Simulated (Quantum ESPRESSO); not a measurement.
Here is a Quantum ESPRESSO 7.5 calculation.

The input pw.in:

```
&CONTROL
  calculation = 'scf'
  prefix = 'pwscf'
  outdir = './tmp'
  pseudo_dir = './pseudo'
  tprnfor = .true.
  tstress = .true.
  disk_io = 'low'
/
&SYSTEM
  ibrav = 0
  celldm(1) = 8
  nat = 3
  ntyp = 2
  ecutwfc = 45
  ecutrho = 360
  nbnd = 18
  occupations = 'smearing'
  smearing = 'fd'
  degauss = 0.00367493
/
&ELECTRONS
  conv_thr = 6d-10
  electron_maxstep = 120
  mixing_beta = 0.5
/
ATOMIC_SPECIES
Ba   137.3270 ba_pbesol_v1.uspp.F.UPF
O     15.9990 o_pbesol_v1.2.uspp.F.UPF
CELL_PARAMETERS alat
 -0.4489989272111   0.4489989272111   0.8006060942743
  0.4489989272111  -0.4489989272111   0.8006060942743
  0.4489989272111   0.4489989272111  -0.8006060942743
ATOMIC_POSITIONS crystal
Ba     0.0000000000    0.0000000000    0.0000000000
O      0.6093000000    0.6093000000    0.0000000000
O      0.3907000000    0.3907000000    0.0000000000
K_POINTS automatic
6 6 6 1 1 1
```

gamma.in

```
&CONTROL
  calculation = 'bands'
  prefix = 'pwscf'
  outdir = './tmp'
  pseudo_dir = './pseudo'
  disk_io = 'low'
  verbosity = 'high'
/
&SYSTEM
  ibrav = 0
  celldm(1) = 8
  nat = 3
  ntyp = 2
  ecutwfc = 45
  ecutrho = 360
  nbnd = 18
  occupations = 'smearing'
  smearing = 'fd'
  degauss = 0.00367493
/
&ELECTRONS
  conv_thr = 1d-08
  electron_maxstep = 120
  mixing_beta = 0.5
  diago_full_acc = .true.
  startingwfc = 'random'
/
ATOMIC_SPECIES
Ba   137.3270 ba_pbesol_v1.uspp.F.UPF
O     15.9990 o_pbesol_v1.2.uspp.F.UPF
CELL_PARAMETERS alat
 -0.4489989272111   0.4489989272111   0.8006060942743
  0.4489989272111  -0.4489989272111   0.8006060942743
  0.4489989272111   0.4489989272111  -0.8006060942743
ATOMIC_POSITIONS crystal
Ba     0.0000000000    0.0000000000    0.0000000000
O      0.6093000000    0.6093000000    0.0000000000
O      0.3907000000    0.3907000000    0.0000000000
K_POINTS crystal
1
0.0 0.0 0.0 1
```

scf2.in

```
&CONTROL
  calculation = 'scf'
  prefix = 'pwscf'
  outdir = './tmp'
  pseudo_dir = './pseudo'
  tprnfor = .true.
  tstress = .true.
  disk_io = 'low'
/
&SYSTEM
  ibrav = 0
  celldm(1) = 8
  nat = 3
  ntyp = 2
  ecutwfc = 45
  ecutrho = 360
  nbnd = 18
  occupations = 'fixed'
/
&ELECTRONS
  conv_thr = 1d-13
  electron_maxstep = 120
  mixing_beta = 0.5
  startingpot = 'file'
/
ATOMIC_SPECIES
Ba   137.3270 ba_pbesol_v1.uspp.F.UPF
O     15.9990 o_pbesol_v1.2.uspp.F.UPF
CELL_PARAMETERS alat
 -0.4489989272111   0.4489989272111   0.8006060942743
  0.4489989272111  -0.4489989272111   0.8006060942743
  0.4489989272111   0.4489989272111  -0.8006060942743
ATOMIC_POSITIONS crystal
Ba     0.0000000000    0.0000000000    0.0000000000
O      0.6093000000    0.6093000000    0.0000000000
O      0.3907000000    0.3907000000    0.0000000000
K_POINTS automatic
6 6 6 1 1 1
```

Contents of ph.in:

```
dielectric of BaO2
&INPUTPH
  prefix = 'pwscf'
  outdir = './tmp'
  tr2_ph = 1d-18
  fildyn = 'dyn'
  niter_ph = 90
  alpha_mix(1) = 0.7
  epsil = .true.
  trans = .false.
  zeu = .true.
/
0.0000000000 0.0000000000 0.0000000000
```

Potentials or basis: GBRV 1.5 PBEsol.

Run with:

```bash
$ OMP_NUM_THREADS=1 pw.x -in pw.in > pw.out
$ OMP_NUM_THREADS=1 pw.x -in gamma.in > gamma.out
$ OMP_NUM_THREADS=1 pw.x -in scf2.in > scf2.out
$ OMP_NUM_THREADS=1 ph.x -in ph.in > ph.out
```

Task: Estimate the electronic dielectric tensor (diagonal).

Result: 3.57, 3.57, 3.86.

Task: Estimate the Born charges (mean of the diagonal).

Result: Ba +2.92; O -1.46 e.

Task: Predict the largest force.

Result: 0.087 eV/Å.

Task: What does it give for the pressure?

Result: -0.3 GPa.

Stress tensor (GPa, compression positive):
```
-0.45  0.00  0.00
 0.00 -0.45  0.00
 0.00  0.00 -0.03
```

Spin-orbit coupling is left out, which matters for the levels of Ba.

Cost: the Quantum ESPRESSO run behind this (3 atoms in its input) took 6.8 min of wall time on one thread of Intel Xeon at 2.5 GHz (Skylake/Cascade Lake). The host was shared with other jobs.
